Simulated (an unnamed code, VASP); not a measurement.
## Zn13Se14 (Se_Zn): VASP beside the unnamed code

Aim: how closely do two programs agree when they are given the same cell, functional and k mesh? The cell is taken from a series of runs on this material, whose earlier steps may have relaxed, scaled, displaced or heated it; both programs get it as it stands.

Program: the unnamed code. Level of theory: plane waves, with VASP 6.6.1 beside it; r2SCAN. Results are calculated unless marked as measured.

## 1. The starting structure

The cell holds 54 atoms: 26 Zn and 28 Se. Cell: a = 12.017 Å, b = 12.017 Å, c = 12.017 Å, α = 60.0°, β = 60.0°, γ = 60.0°. It derives from ZnSe (ZnSe (F-43m)). Nearest the centre at fractional (0.333, 0.667, 0.667): Se44 at 1.57 Å, Se45 at 2.30 Å, Se35 at 2.35 Å, Se43 at 2.51 Å, Se41 at 3.60 Å, Zn23 at 3.73 Å, Zn15 at 3.74 Å, Zn11 at 3.85 Å. The cell carries charge −2.

As a file:

```xyz
54
Lattice="0.0000 8.4973 8.4973 8.4973 0.0000 8.4973 8.4973 8.4973 0.0000" Properties=species:S:1:pos:R:3 pbc="T T T"
Zn    8.5300   16.9563    8.5391
Zn    2.8520    2.8414    0.0392
Zn   14.1735   14.2011   16.9004
Zn   11.3472    8.4932    2.9009
Zn    5.7049   11.3544   11.3128
Zn    8.5656   14.1611   11.3391
Zn   14.1827   16.8842   14.2739
Zn    8.5520   11.3122   14.1941
Zn   11.4664   14.1873   14.2544
Zn    8.4985   11.2842    2.9315
Zn   11.3743    5.7751   11.2244
Zn   14.1603    8.5814   11.2842
Zn    3.2143    3.0470    5.4622
Zn    5.7053    5.6826    5.6461
Zn    8.6482    8.4441    5.8887
Zn   14.1614   11.2005    8.6157
Zn    8.4645    5.6299    8.5765
Zn    8.5123   14.0638    5.7097
Zn    2.8526    8.4682    5.6685
Zn    5.7388   11.2986    5.6933
Zn   11.3486   14.1018    8.5148
Zn    5.6560    8.4614    8.5455
Zn    8.6586   11.1040    8.5469
Zn   14.1711   14.1004   11.3888
Zn    8.4715    8.4280   11.3759
Zn   11.4618   11.2250   11.2943
Se    1.4404    1.3975    1.4591
Se    4.2876    4.2695    1.4072
Se    7.1081    7.0475    1.4373
Se    4.3888    1.3715    4.2225
Se    7.1292    4.2385    4.2559
Se    9.9640    7.0534    4.3165
Se    7.1285    1.3858    7.1050
Se    9.9286    4.2544    7.1152
Se   12.7212    7.1383    7.1778
Se    1.4712    4.3728    4.1112
Se    4.2843    7.0841    4.2334
Se    7.0852    9.8072    4.2907
Se    4.3919    4.2725    7.1365
Se    7.0304    7.0207    7.1209
Se    9.6812   10.7520    6.2295
Se    7.0710    4.1726    9.9652
Se    9.8470    7.0699    9.9285
Se    9.9226    8.9850    8.0129
Se   12.6916    9.7757    9.8390
Se    1.4408    7.0288    7.0951
Se    4.2471    9.8858    7.1098
Se    7.1034   12.6837    7.1725
Se    4.2391    7.0295    9.9639
Se    7.0428    9.8784    9.9686
Se    9.9585   12.6735    9.9363
Se    7.0822    7.0120   12.8076
Se    9.9248    9.8789   12.7469
Se   12.7568   12.6780   12.7903
```

## 2. VASP: single point, r2SCAN

With cell and atoms fixed, the geometry can't cause a difference; cores, projectors, grids and the points listed under the comparison can.

Lines of VASP's logs that name or quote its potential files are left out.

File INCAR:

```
SYSTEM = Zn13Se14
PREC = Accurate
ENCUT = 440
EDIFF = 1E-06
NELM = 120
ISMEAR = -1
SIGMA = 0.01
LREAL = Auto
ALGO = Normal
METAGGA = R2SCAN
LASPH = .TRUE.
NELECT = 482
NBANDS = 280
LORBIT = 11
LWAVE = .FALSE.
LCHARG = .FALSE.
ISIF = 2
ISYM = 0
GGA_COMPAT = .FALSE.
EFERMI = MIDGAP
LMIXTAU = .TRUE.
KPAR = 4
```

File POSCAR:

```
Zn13Se14
1.0
    0.0000000000      8.4973275000      8.4973275000
    8.4973275000      0.0000000000      8.4973275000
    8.4973275000      8.4973275000      0.0000000000
Zn Se
26 28
Direct
    0.9982732842      0.0066389110      0.9972100393
    0.0016816568      0.0029287378      0.3327024687
    0.9960781388      0.9928304203      0.6751679662
    0.0027611311      0.3386259767      0.9967581926
    0.9980949299      0.3332364749      0.3381368390
    0.9964676159      0.3379595661      0.6700708085
    0.9988690310      0.6809420098      0.9881331684
    0.9976245288      0.6727928703      0.3336390139
    0.9988572797      0.6786525917      0.6707630725
    0.3364088396      0.0085795008      0.9915596377
    0.3310024729      0.9899298107      0.3486387286
    0.3357124396      0.9922573252      0.6741811733
    0.3115594611      0.3312523489      0.0470191200
    0.3308887161      0.3335651503      0.3378631200
    0.3344938960      0.3585109021      0.6592460720
    0.3327402353      0.6811935319      0.9853795820
    0.3378679129      0.6714550073      0.3246833659
    0.6626358386      0.0093028415      0.9924549867
    0.6639758162      0.0031133589      0.3325923100
    0.6621584490      0.0078522256      0.6675124154
    0.6630303917      0.3390214551      0.9965264647
    0.6679065156      0.3377568733      0.3278652403
    0.6468091130      0.3590190574      0.6599589642
    0.6659778410      0.6743030473      0.9934133752
    0.6668217789      0.6719420674      0.3250149938
    0.6506457311      0.6785151189      0.6703603366
    0.0833300200      0.0883854302      0.0811310408
    0.0817358356      0.0838635959      0.4207175710
    0.0810140311      0.0881389239      0.7483655965
    0.0709192123      0.4260059708      0.0904874450
    0.0803284954      0.4205201043      0.4184761219
    0.0827256932      0.4252618954      0.7473465680
    0.0801578364      0.7559829258      0.0829281827
    0.0847861733      0.7525601440      0.4158836333
    0.0938414430      0.7508687226      0.7462174267
    0.4126459692      0.0711730115      0.1019592567
    0.4138495970      0.0843579321      0.4198411508
    0.4126379240      0.0923077707      0.7415117297
    0.4129011431      0.4269492452      0.0899024019
    0.4184417046      0.4195736620      0.4077880282
    0.4295618467      0.3035478318      0.8357772934
    0.4158223749      0.7569184533      0.0752286865
    0.4208048106      0.7476264059      0.4112101642
    0.4163274819      0.5266579668      0.6410681767
    0.4073724794      0.7505254734      0.7430682174
    0.7462927539      0.0886815995      0.0808800181
    0.7501463221      0.0865582627      0.4132575347
    0.7504006260      0.0936909161      0.7422643048
    0.7504927575      0.4220977316      0.0767716601
    0.7534239081      0.4197234582      0.4091010361
    0.7444273436      0.4249146573      0.7470373356
    0.7494941194      0.7577552112      0.0757023758
    0.7473519965      0.7527532283      0.4152396336
    0.7479718230      0.7572416045      0.7440253550
```

File KPOINTS:

```
Points of the shifted mesh
8
Reciprocal
 0.2500000000  0.2500000000  0.2500000000 1
 0.2500000000  0.2500000000  0.7500000000 1
 0.2500000000  0.7500000000  0.2500000000 1
 0.2500000000  0.7500000000  0.7500000000 1
 0.7500000000  0.2500000000  0.2500000000 1
 0.7500000000  0.2500000000  0.7500000000 1
 0.7500000000  0.7500000000  0.2500000000 1
 0.7500000000  0.7500000000  0.7500000000 1
```

Potentials, in the order of the species: Zn and Se (PBE family, release 64).

Started as:

```bash
mpirun -np 8 vasp_std
```

Output:

```text
[banner, memory and clock lines left out]
running    8 mpi-ranks, on    1 nodes
[...]
|                                                                             |
|           W    W    AA    RRRRR   N    N  II  N    N   GGGG   !!!           |
|           W    W   A  A   R    R  NN   N  II  NN   N  G    G  !!!           |
|           W    W  A    A  R    R  N N  N  II  N N  N  G       !!!           |
|           W WW W  AAAAAA  RRRRR   N  N N  II  N  N N  G  GGG   !            |
|           WW  WW  A    A  R   R   N   NN  II  N   NN  G    G                |
|           W    W  A    A  R    R  N    N  II  N    N   GGGG   !!!           |
|                                                                             |
|     For optimal performance we recommend to set                             |
|       NCORE = 2 up to number-of-cores-per-socket                            |
|     NCORE specifies how many cores store one orbital (NPAR=cpu/NCORE).      |
|     This setting can greatly improve the performance of VASP for DFT.       |
[...]
DAV:   5    -0.745486141440E+03   -0.13201E+01   -0.13119E+01  5016   0.697E+00BRMIX: very serious problems
 the old and the new charge density differ
 old charge density:   480.00000 new  481.99999
BRMIX: very serious problems
 the old and the new charge density differ
 old charge density:   480.00000 new  481.99999
BRMIX: very serious problems
 the old and the new charge density differ
 old charge density:   480.00000 new  481.99999
BRMIX: very serious problems
 the old and the new charge density differ
 old charge density:   480.00000 new  481.99999
    0.272E+01
DAV:   6    -0.708527803791E+03    0.36958E+02   -0.37905E+01  5656   0.457E+01    0.231E+01
DAV:   7    -0.668294872980E+03    0.40233E+02   -0.14082E+01  4664   0.111E+01    0.101E+01
DAV:   8    -0.676583300473E+03   -0.82884E+01   -0.50169E+00  4704   0.843E+00    0.235E+00
DAV:   9    -0.665868638312E+03    0.10715E+02   -0.54442E+00  4600   0.720E+00    0.132E+00
[...]
DAV:  25    -0.668997531367E+03   -0.25069E-05   -0.14804E-07  2432   0.169E-03    0.459E-03
DAV:  26    -0.668997537269E+03   -0.59021E-05   -0.29617E-07  2432   0.361E-03    0.126E-03
DAV:  27    -0.668997538157E+03   -0.88747E-06   -0.41231E-07  2432   0.191E-03
   1 F= -.66899754E+03 E0= -.66899754E+03  d E =0.000000E+00
```

OUTCAR, selected parts (step 2):

```text
  Total       22.9418753     18.5329456     18.5880359      2.4968488     -2.6849522     -1.9432100
  in kB       29.9545245     24.1979161     24.2698459      3.2600613     -3.5056623     -2.5371915
  external PRESSURE =      26.1407622 kB  Pullay stress =       0.0000000 kB

 POSITION                                       TOTAL-FORCE (eV/Angst)
 -----------------------------------------------------------------------------------
      8.53003     16.95628      8.53907        -0.021463     -0.011086     -0.045365
      2.85197      2.84137      0.03918        -0.026831     -0.035475     -0.031431
     14.17353     14.20113     16.90041        -0.002230     -0.041360     -0.005971
     11.34720      8.49324      2.90088        -0.010124     -0.013107     -0.022116
      5.70488     11.35440     11.31276        -0.030174     -0.015612     -0.040103
      8.56556     14.16112     11.33906        -0.005404     -0.023602     -0.021939
     14.18268     16.88421     14.27390        -0.025189     -0.010477     -0.042837
      8.55198     11.31218     14.19408        -0.031967     -0.035083     -0.029052
     11.46643     14.18731     14.25435        -0.034246     -0.032044     -0.042491
      8.49851     11.28418      2.93148         0.008234      0.019159     -0.023846
     11.37426      5.77513     11.22439        -0.008613     -0.016822     -0.010474
     14.16027      8.58140     11.28419        -0.036271     -0.050686     -0.025357
      3.21430      3.04696      5.46218        -0.022899      0.052956     -0.067513
      5.70535      5.68260      5.64608        -0.051658     -0.024505     -0.039772
[...]
-----------------------------------------------------------------------------------
    total drift:                                0.005779      0.035396      0.014850

  FREE ENERGIE OF THE ION-ELECTRON SYSTEM (eV)
  ---------------------------------------------------
  free  energy   TOTEN  =      -668.9975381565 eV

  energy  without entropy=     -668.9975381565  energy(sigma->0) =     -668.99753816

[... 2 further parts left out ...]
```

The run ends at a pressure of 2.61 GPa, with forces up to 0.60 eV/Å.

## 3. The unnamed code: single point, r2SCAN

The unnamed code runs on its PAW soft_1 files.

The same cell, functional, mesh and smearing now go to the unnamed code.

File input.yaml:

```yaml
crystal:
  checkpoint: "../qm2.relax.run"
  host: checkpoint
total_charge: -2
basis:
  ecutwfc: 500
  xc_grid: 2
hamiltonian:
  xc: r2scan
  pseudopotentials: { kind: paw, paw: { folder: soft_1 } }
kpoints:
  mp_grid: { grid: [2, 2, 2], shift: [0.5, 0.5, 0.5] }
scf:
  occupations: { method: fermi_dirac, width: 0.01 }
  max_iter: 80
output:
  forces: true
  eigenvalues: true
  charged_corrections:
    epsilon: 7.48
    static_epsilon: 10.54
    defect_position: [0.333333, 0.666667, 0.666667]
  eigenstates: { localisation: true }
  populations: true
  band_densities: [{ bands: [v1, v1] }, { bands: [c1, c1] }]
  write_density: true
  write_potential: true
  volumetric_format: npy
  elf: true
checkpoint:
  read: "../qm2.relax.run"
  write: "../qm2.point.run"
  compress: false
  write_wavefunctions: false
  write_every: 100000
```

Started as:

```bash
dft run input.yaml --threads 32 --pin off --max-ram 56524MiB --backend cuda --events-out ev --progress --plain --runs-dir out --max-vram 78GiB
```

Output:

```text
crystal.checkpoint: the structure is that of <dir>, a `relax` run, at its step 16: its result, under r2scan at a charge of -2 e; 54 atoms read, 0 with a starting moment; crystal.structure_sha256 for t [...]
Engine: dft, aarch64-unknown-linux-gnu
[...]
Pseudopotential: Zn, paw, valence charge 12, recommended cutoff 500 eV (meta_gga), soft_1/Zn.paw
Pseudopotential: Se, paw, valence charge 16, recommended cutoff 500 eV (meta_gga), soft_1/Se.paw
Functional definition: r2SCAN
[...]
Crystal: 54 atoms, lattice volume = 1227.092 Å³
Basis set: ecut = 500 eV, 30923 PW (Γ), exchange–correlation on 180×180×180 points (8 copies of the dense FFT grid, shifted against one another)
Bands: 458, of which v1, the nominal top of the filled ones, is band 381 counted from 1 (380 counted from 0)
[...]
Space group: P1 (ITA 1), of the structure as read, at distance tolerance 1.1e-4 Å
[...]
SCF iter   2: F=—  HF=-239882.667170 eV  |F-HF|=—  |Δ(HF+E_count)|=   7.10e-3  Δρ=1.29e-3  dr2=2.44e-2  dr2_τ=1.88e-4  ethr=1.04e-5  ⟨swp⟩=3.2  Hψ=2510  notcnv=0
[...]
SCF iter   7: F=—  HF=-239882.665920 eV  |F-HF|=—  |Δ(HF+E_count)|=   4.58e-6  Δρ=1.05e-5  dr2=1.07e-6  dr2_τ=1.80e-8  ethr=1.29e-9  ⟨swp⟩=2.0  Hψ=3356  notcnv=0
SCF iter   8: F=—  HF=-239882.665920 eV  |F-HF|=—  |Δ(HF+E_count)|=   2.13e-7  Δρ=3.12e-6  dr2=1.30e-7  dr2_τ=5.02e-9  ethr=1.41e-10  ⟨swp⟩=2.0  Hψ=3356  notcnv=0
[...]
SCF 1 converged in 9 iterations: F = -239882.665920 eV  dr2 = 2.60e-8
[...]
SCF converged after 9 iterations
[...]
--- Löwdin populations: 54 sites ---
[...]
spilling = 0.006720 (of n_electrons = 762.000000)
--- Band densities, each state counted as filled ---
[...]
```

The job ended after 5.9 s (1 × NVIDIA GB200 (shared by up to 2 runs) with 32 threads of Arm Neoverse V2, shared host; peak memory 2.6 GiB).

## 4. Side by side

Known differences besides the potentials themselves: VASP keeps PBE cores, the unnamed code makes them for the functional; the cutoff is 500 eV in the unnamed code and 440 eV in VASP (PREC = Accurate, projectors in real space). Total energies have different zeros and are not compared.

Both answers:

| quantity | unnamed code | VASP | difference |
| --- | --- | --- | --- |
| gap on the k mesh (eV) | 1.595 | 1.595 | 0.000 |

Forces on 8 of the 54 atoms, those with the largest forces and the largest differences (eV/Å; atoms numbered as in POSCAR):

| atom | unnamed code x, y, z | VASP x, y, z |
| --- | --- | --- |
| Zn13 | -0.025, 0.038, -0.074 | -0.023, 0.053, -0.068 |
| Zn24 | -0.021, -0.014, -0.029 | -0.009, -0.028, -0.018 |
| Zn25 | -0.013, -0.045, -0.048 | -0.013, -0.054, -0.060 |
| Se30 | 0.047, -0.026, 0.052 | 0.051, -0.030, 0.051 |
| Se36 | 0.160, 0.163, -0.119 | 0.162, 0.162, -0.120 |
| Se41 | -0.146, -0.436, 0.410 | -0.156, -0.421, 0.394 |
| Se43 | -0.049, -0.067, 0.067 | -0.044, -0.060, 0.060 |
| Se44 | 0.087, 0.279, -0.361 | 0.104, 0.258, -0.340 |

The forces differ by 7.1 meV/Å r.m.s., which is 10.3 % of the r.m.s. force of 0.069 eV/Å (both taken over all components). A gap on the mesh is an upper bound, since the band edges may lie between its points. The cell carries a charge of -2 e against a uniform background, so its pressure also hangs on how the neutralising background is counted, and in a defect's cell a gap may be the spacing between its levels.

## 5. Results

```
r.m.s. force difference (single point, r2SCAN) : 7.1 meV/Å
```

**Reading.** The r.m.s. force difference is 7.1 meV/Å (single point, r2SCAN), within the 12 meV/Å picked in this series as the mark of a large difference. The data sets hold unlike numbers of valence electrons (762 in the unnamed code and 482 in VASP), so part of the differences may come from the potentials. Such differences can come from data sets, numerical settings and the points named under the comparisons, not from the functional's error against experiment.

[Lines on the potential files, build, host, timing and source positions are cut from VASP's logs without a mark.]

[Logs are printed without paths, hosts, clocks, repeated set-up lines and the standing remarks that a program may print on its own settings, such as how far it seeks lower states.]

[Hosts, paths, dates, database ids (printed as entryN), source tags and the programs' standing remarks are cut or masked in the printed files.]

[VASP runs that did not converge can be left out without a line of their own.]
